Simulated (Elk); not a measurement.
# NbRu (Pm-3m) in Elk: equation of state

Aim: energy against volume of NbRu in PBEsol, for its equilibrium volume and stiffness.

Everything below comes from runs of Elk 11.2.3 (patched build). Logs are shortened: lines on timing, memory, paths and dates and some standing lists are left out, and cuts for length are marked.

### Step 1. Starting point

The structure is cubic, space group Pm-3m (No. 221). Conventional cell: a = 3.184 Å, b = 3.184 Å, c = 3.184 Å, α = 90.00°, β = 90.00°, γ = 90.00°. Around Ru (site symmetry m-3m) lie 8 Nb at 2.76 Å. Around Nb (site symmetry m-3m) lie 8 Ru at 2.76 Å.

### Step 2. Equation of state, PBEsol, 15.17 Å³/atom (volume scaled by 0.94)

The input, elk.in:

```
tasks
  0

xctype
  22

rgkmax
  10.0

gmaxvr
  20.0

lmaxapw
  10

lmaxo
  8

nrmtscf
  1.5

nxlo
  2

lorbcnd
  .true.

nempty
  8

epspot
  1e-06

epsengy
  1e-05

maxscl
  120

stype
  3

swidth
  0.001837466

tforce
  .true.

sppath
  './'

avec
  5.89405988379 0.00000000000 0.00000000000
  0.00000000000 5.89405988379 0.00000000000
  0.00000000000 0.00000000000 5.89405988379

atoms
  2
  'Ru.in'
  1
  0.5000000000 0.5000000000 0.5000000000   0.000 0.000 0.000
  'Nb.in'
  1
  0.0000000000 0.0000000000 0.0000000000   0.000 0.000 0.000

ngridk
  8 8 8
```

The input, Ru.in:

```
 'Ru'                                       : spsymb
 'ruthenium'                                : spname
  -44.0000                                  : spzn
   184239.3393                              : spmass
  0.301511E-06    2.4400    45.0592    600    : rminsp, rmt, rmaxsp, nrmt
  15                                        : nstsp
   1   0   1   2.00000  T                   : nsp, lsp, ksp, occsp, spcore
   2   0   1   2.00000  T
   2   1   1   2.00000  T
   2   1   2   4.00000  T
   3   0   1   2.00000  T
   3   1   1   2.00000  T
   3   1   2   4.00000  T
   3   2   2   4.00000  T
   3   2   3   6.00000  T
   4   0   1   2.00000  F
   4   1   1   2.00000  F
   4   1   2   4.00000  F
   4   2   2   4.00000  F
   4   2   3   3.00000  F
   5   0   1   1.00000  F
   1                                        : apword
    0.1500   0  F                           : apwe0, apwdm, apwve
   0                                        : nlx
   6                                        : nlorb
   0   2                                    : lorbl, lorbord
    0.1500   0  F                           : lorbe0, lorbdm, lorbve
    0.1500   1  F
   1   2                                    : lorbl, lorbord
    0.1500   0  F                           : lorbe0, lorbdm, lorbve
    0.1500   1  F
   2   2                                    : lorbl, lorbord
    0.1500   0  F                           : lorbe0, lorbdm, lorbve
    0.1500   1  F
   0   2                                    : lorbl, lorbord
    0.1500   0  F                           : lorbe0, lorbdm, lorbve
   -2.8048   0  T
   1   2                                    : lorbl, lorbord
    0.1500   0  F                           : lorbe0, lorbdm, lorbve
   -1.6670   0  T
   2   2                                    : lorbl, lorbord
    0.1500   0  F                           : lorbe0, lorbdm, lorbve
   -0.1922   0  T
```

The input, Nb.in:

```
 'Nb'                                       : spsymb
 'niobium'                                  : spname
  -41.0000                                  : spzn
   169357.9704                              : spmass
  0.312348E-06    2.4400    48.5558    600    : rminsp, rmt, rmaxsp, nrmt
  15                                        : nstsp
   1   0   1   2.00000  T                   : nsp, lsp, ksp, occsp, spcore
   2   0   1   2.00000  T
   2   1   1   2.00000  T
   2   1   2   4.00000  T
   3   0   1   2.00000  T
   3   1   1   2.00000  T
   3   1   2   4.00000  T
   3   2   2   4.00000  T
   3   2   3   6.00000  T
   4   0   1   2.00000  F
   4   1   1   2.00000  F
   4   1   2   4.00000  F
   4   2   2   3.00000  F
   4   2   3   1.00000  F
   5   0   1   1.00000  F
   1                                        : apword
    0.1500   0  F                           : apwe0, apwdm, apwve
   0                                        : nlx
   6                                        : nlorb
   0   2                                    : lorbl, lorbord
    0.1500   0  F                           : lorbe0, lorbdm, lorbve
    0.1500   1  F
   1   2                                    : lorbl, lorbord
    0.1500   0  F                           : lorbe0, lorbdm, lorbve
    0.1500   1  F
   2   2                                    : lorbl, lorbord
    0.1500   0  F                           : lorbe0, lorbdm, lorbve
    0.1500   1  F
   0   2                                    : lorbl, lorbord
    0.1500   0  F                           : lorbe0, lorbdm, lorbve
   -2.1446   0  T
   1   2                                    : lorbl, lorbord
    0.1500   0  F                           : lorbe0, lorbdm, lorbve
   -1.2440   0  T
   2   2                                    : lorbl, lorbord
    0.1500   0  F                           : lorbe0, lorbdm, lorbve
   -0.1141   0  T
```

Potentials or basis: APW+lo converged.

Started as:

```console
> OMP_NUM_THREADS=2 elk
```

INFO.OUT:

```text
┌─────────────────────────┐
│ Elk code version 11.2.3 │
└─────────────────────────┘

All units are atomic (Hartree, Bohr, etc.)

┌─────────────────────────────────────────────────┐
│ Ground-state run starting from atomic densities │
└─────────────────────────────────────────────────┘

Lattice vectors :
   5.894059884       0.000000000       0.000000000
   0.000000000       5.894059884       0.000000000
   0.000000000       0.000000000       5.894059884

Reciprocal lattice vectors :
   1.066019930       0.000000000       0.000000000
   0.000000000       1.066019930       0.000000000
   0.000000000       0.000000000       1.066019930

Unit cell volume      :    204.7592980
Brillouin zone volume :    1.211423441

Muffin-tin inner radius fraction :   0.1000000000E-01

Nuclei treated as point charges

Species : 1 (Ru)
 parameters loaded from : Ru.in
 name : ruthenium
 nuclear charge    :   -44.00000000
 electronic charge :    44.00000000
 atomic mass :    184239.3393
 muffin-tin radius :    2.440000000
 number of radial points in muffin-tin :    897
 inner part over the whole radius :   0.9992370078E-02
 number on inner part of muffin-tin    :    644
 approximate nuclear radius :   0.8462081736E-04
 number of mesh points to nuclear radius :    333
 atomic positions (lattice), magnetic fields (Cartesian) :
  1 :   0.00000000  0.00000000  0.00000000    0.00000000  0.00000000  0.00000000

Species : 2 (Nb)
 parameters loaded from : Nb.in
 name : niobium
 nuclear charge    :   -41.00000000
 electronic charge :    41.00000000
 atomic mass :    169357.9704
 muffin-tin radius :    2.440000000
 number of radial points in muffin-tin :    897
 inner part over the whole radius :   0.9910816186E-02
 number on inner part of muffin-tin    :    643
 approximate nuclear radius :   0.8268951942E-04
 number of mesh points to nuclear radius :    330
 atomic positions (lattice), magnetic fields (Cartesian) :
  1 :   0.50000000  0.50000000  0.50000000    0.00000000  0.00000000  0.00000000

Total number of atoms per unit cell :    2
Total muffin-tin volume :    121.6993011
 ratio of muffin-tin to unit cell volume :   0.5943529903

Spin treatment :
 spin-unpolarised

Number of Bravais lattice symmetries :   48
Number of crystal symmetries         :   48
Crystal has inversion symmetry
Real symmetric eigensolver will be used

k-point grid :      8     8     8
k-point offset :    0.000000000       0.000000000       0.000000000
k-point set is reduced with full crystal symmetry group
Total number of k-points :       35

Muffin-tin radius times maximum |G+k| :    10.00000000
 using average radius
Maximum |G+k| for APW functions       :    4.098360656
Maximum (1/2)|G+k|²                   :    8.398280032
Maximum |G| for potential and density :    20.00000000
[... 88 lines left out ...]
 error                       :   0.1986170532E-03

┌─────────────────┐
│ Loop number : 2 │
└─────────────────┘

Energies :
 Fermi                       :     0.34485137031372
 sum of occupied eigenvalues :     -4965.0978805051
 electron kinetic            :      8656.2794161741
 core electron kinetic       :      8450.3964259663
 Coulomb                     :     -16757.156554953
 Coulomb potential           :     -13294.505047976
 nuclear-nuclear             :     -1116.0295469108
 electron-nuclear            :     -18017.144402509
 Madelung                    :     -10109.904030965
 xc potential                :     -326.87224870339
 exchange                    :     -243.04238817743
 correlation                 :     -5.0619215005218
 electron entropic           :    -0.85374551488573E-03
 total energy                :     -8348.9823022023
[... 9 lines left out ...]
Charges :
 core                        :    56.00000000
 valence                     :    29.00000000
 interstitial                :    3.792542450
 muffin-tins (core leakage)
  species : 1 (Ru)
   atom 1                    :    42.53832983     ( -0.9761017594E-06)
  species : 2 (Nb)
   atom 1                    :    38.66912772     (  0.2298205516E-05)
 total in muffin-tins        :    81.20745755
 total calculated charge     :    85.00019833
 total charge                :    85.00000000
 error                       :   0.1983298649E-03

RMS change in Kohn-Sham potential (target) :   0.9295558894E-01 (  0.1000000000E-05)
Absolute change in total energy (target)   :   0.4595563144E-01 (  0.1000000000E-04)

[... 14 loops left out; their totals and residuals stand in TOTENERGY.OUT and RMSDVS.OUT ...]

┌──────────────────┐
│ Loop number : 17 │
└──────────────────┘

Energies :
 Fermi                       :     0.54154937980122
 sum of occupied eigenvalues :     -4952.5654212181
 electron kinetic            :      8663.9915429380
 core electron kinetic       :      8450.8293711414
 Coulomb                     :     -16763.413326784
 Coulomb potential           :     -13290.016425189
 nuclear-nuclear             :     -1116.0295469108
 electron-nuclear            :     -18034.344700883
 Madelung                    :     -10118.405114190
 xc potential                :     -326.54053896702
 exchange                    :     -243.48656509004
 correlation                 :     -5.0620232947628
 electron entropic           :    -0.10790932108726E-02
 total energy                :     -8347.9714513245
[... 9 lines left out ...]
Charges :
 core                        :    56.00000000
 valence                     :    29.00000000
 interstitial                :    3.462196778
 muffin-tins (core leakage)
  species : 1 (Ru)
   atom 1                    :    42.65447178     ( -0.9857637551E-06)
  species : 2 (Nb)
   atom 1                    :    38.88333144     (  0.2050217375E-05)
 total in muffin-tins        :    81.53780322
 total calculated charge     :    85.00018653
 total charge                :    85.00000000
 error                       :   0.1865262353E-03

RMS change in Kohn-Sham potential (target) :   0.6407459671E-07 (  0.1000000000E-05)
Absolute change in total energy (target)   :   0.6308191587E-05 (  0.1000000000E-04)

Convergence targets achieved

┌──────────────────┐
│ Loop number : 18 │
└──────────────────┘

Energies :
 Fermi                       :     0.54154943208258
 sum of occupied eigenvalues :     -4952.5654158575
 electron kinetic            :      8663.9915476139
 core electron kinetic       :      8450.8293753322
 Coulomb                     :     -16763.413326993
 Coulomb potential           :     -13290.016426510
 nuclear-nuclear             :     -1116.0295469108
 electron-nuclear            :     -18034.344699905
 Madelung                    :     -10118.405113738
 xc potential                :     -326.54053696142
 exchange                    :     -243.48656504663
 correlation                 :     -5.0620232915085
 electron entropic           :    -0.10790930963383E-02
 total energy                :     -8347.9714468103
[... 9 lines left out ...]
Charges :
 core                        :    56.00000000
 valence                     :    29.00000000
 interstitial                :    3.462196670
 muffin-tins (core leakage)
  species : 1 (Ru)
   atom 1                    :    42.65447173     ( -0.9857635348E-06)
  species : 2 (Nb)
   atom 1                    :    38.88333160     (  0.2050217120E-05)
 total in muffin-tins        :    81.53780333
 total calculated charge     :    85.00018653
 total charge                :    85.00000000
 error                       :   0.1865262581E-03

┌──────────────────────────────┐
│ Self-consistent loop stopped │
└──────────────────────────────┘

Wrote STATE.OUT

Warning : forces can be off the total's slope at a low rgkmax or by a GGA

Forces :
 species :    1 (Ru)
  atom :    1
   Hellmann-Feynman          :    -0.00000000    0.00000000    0.00000000
   IBS                       :     0.00000000   -0.00000000    0.00000000
   total force               :    -0.00000000   -0.00000000    0.00000000
   total magnitude           :     0.00000000
 species :    2 (Nb)
  atom :    1
   Hellmann-Feynman          :     0.00000000    0.00000000    0.00000000
   IBS                       :    -0.00000000    0.00000000    0.00000000
   total force               :     0.00000000    0.00000000    0.00000000
   total magnitude           :     0.00000000
```

It took 64 s on 2 threads of Intel Xeon at 2.50GHz (Skylake/Cascade Lake), shared host; peak memory 0.16 GiB.

Results:

| Item | Value |
| --- | --- |
| Free energy | -227159.8754 eV |
| Band gap on the k mesh | none (metal or under the smearing width) |
| Density of states at the Fermi level | 3.69 states/eV per cell |

### Step 3. Equation of state, PBEsol, 15.49 Å³/atom (volume scaled by 0.96)

elk.in: that of step 2 with these lines changed.

```diff
@@ -52,5 +52,5 @@
 avec
-  5.89405988379 0.00000000000 0.00000000000
-  0.00000000000 5.89405988379 0.00000000000
-  0.00000000000 0.00000000000 5.89405988379
+  5.93556871533 0.00000000000 0.00000000000
+  0.00000000000 5.93556871533 0.00000000000
+  0.00000000000 0.00000000000 5.93556871533
```

Ru.in is that of step 2.

Nb.in is that of step 2.

Potentials or basis: APW+lo converged.

Started as:

```console
> OMP_NUM_THREADS=2 elk
```

Run time: 66 s. Hardware: 2 threads of Intel Xeon at 2.50GHz (Skylake/Cascade Lake), shared host; peak memory 0.16 GiB.

It converged, with:

| Item | Value |
| --- | --- |
| Free energy | -227159.8854 eV |
| Band gap on the k mesh | none (metal or under the smearing width) |
| Density of states at the Fermi level | 3.82 states/eV per cell |

### Step 4. Equation of state, PBEsol, 15.82 Å³/atom (volume scaled by 0.98)

elk.in: that of step 3 with these lines changed.

```diff
@@ -52,5 +52,5 @@
 avec
-  5.93556871533 0.00000000000 0.00000000000
-  0.00000000000 5.93556871533 0.00000000000
-  0.00000000000 0.00000000000 5.93556871533
+  5.97650496552 0.00000000000 0.00000000000
+  0.00000000000 5.97650496552 0.00000000000
+  0.00000000000 0.00000000000 5.97650496552
```

Ru.in is that of step 3.

Nb.in is that of step 3.

Started as:

```console
> OMP_NUM_THREADS=2 elk
```

It took 66 s on 2 threads of Intel Xeon at 2.50GHz (Skylake/Cascade Lake), shared host; peak memory 0.16 GiB.

It converged, with:

```
Free energy                          : -227159.8744 eV
Band gap on the k mesh               : none (metal or under the smearing width)
Density of states at the Fermi level : 3.92 states/eV per cell
```

[end of part 1 of 2]
